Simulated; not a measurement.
## Cs2LiYCl6: Gd on a Y site

Computed with a plane-wave PAW code (scalar-relativistic, PAW set soft_2): PBE+U (Gd 6 eV), collinear spin, 420 eV cutoff, k-mesh 2×2×2 shifted by half a step. The host itself was relaxed with PBE.

The relaxed host crystal (Kohn–Sham gap 4.94 eV over the whole zone):

```cif
data_structure
_symmetry_space_group_name_H-M 'P 1'
_symmetry_Int_Tables_number 1
_cell_length_a 7.5106
_cell_length_b 7.5106
_cell_length_c 7.5106
_cell_angle_alpha 60.000
_cell_angle_beta 60.000
_cell_angle_gamma 60.000
_cell_volume 299.58
loop_
_atom_site_label
_atom_site_type_symbol
_atom_site_fract_x
_atom_site_fract_y
_atom_site_fract_z
_atom_site_occupancy
Cs1 Cs 0.75000 0.75000 0.75000 1
Cs2 Cs 0.25000 0.25000 0.25000 1
Li1 Li 0.50000 0.50000 0.50000 1
Y1 Y 0.00000 0.00000 0.00000 1
Cl1 Cl 0.75073 0.24927 0.24927 1
Cl2 Cl 0.24927 0.24927 0.75073 1
Cl3 Cl 0.24927 0.75073 0.75073 1
Cl4 Cl 0.24927 0.75073 0.24927 1
Cl5 Cl 0.75073 0.24927 0.75073 1
Cl6 Cl 0.75073 0.75073 0.24927 1
```

Supercell of 20 atoms, rows of the matrix [[0,1,-1],[1,0,0],[1,-1,-1]] times the cell vectors; Gd on a Y site at (0.000, 0.000, 0.000) in fractions of the cell above. Atoms are relaxed at the host's cell, from a start shaken by 0.03 Å near the defect; charged cells sit in a uniform background. The cell loses 1 of its 2 Y, so this is a heavily doped crystal.

Distances from the Gd atom (Å), by shell of the perfect crystal:

```
shell  perfect crystal  charge 0            charge -1
 6 Cl             2.65      2.68  2.73 (2.72 to 2.76)
```

```csv
charge,moment of the cell (μB),moment on Gd (μB),4f electrons on Gd,gap of the cell on the mesh (eV),carriers
0,7.00,6.96,7.0,4.97,none in the bands
-1,8.00,7.24,7.0,0.18,in a band of the host or near its edge
```

On this mesh the host's own supercell has a gap of 5.12 eV.

The moment on Gd matches Gd3+ (4f7) at charge 0. At charge -1 a carrier lies in a band of the host or at its edge (levels aligned by the semicore states), so it isn't shown to be bound to the defect (semilocal functionals spread carriers too far and can miss a bound one), and no level is taken from that state.

Problem. Where are the charge-transition levels, and which charge is stable?

Solution. No transition between neighbouring charges can be given. Lowest charge for a Fermi level at the valence band top: 0, at mid gap: 0 (among the charges 0, -1).

No formation energy is given, since the elements' reference energies were found without the U used here.

Caveats: open f or d shells may hold a state above the lowest; semilocal functionals make gaps too small, which shifts levels too; small supercell, so energies and levels can be off by tenths of an eV; one random start near the defect, so other minima are possible; the program doubts the potential alignment, as is usual in cells this small.

Timing: 6 of the runs behind this took 3.2 s to 2.5 min of wall time each (median 54 s), on 8 threads of Intel Xeon at 2.7 GHz. For example: PBE single point (20 atoms), 3.2 s; PBE cell relaxation (10 atoms), 14 s; PBE+U relaxation (2 runs, 20 atoms), 94 s to 2.5 min each; PBE phonon run, 2.2 min. Launch command: `dft run input.yaml --threads 8 --pin off --max-ram 14336MiB --backend cpu --events-out ev --progress --plain --runs-dir out`. The times give a sense of scale, and aren't a controlled comparison. The machines were shared, and the program was a development build.
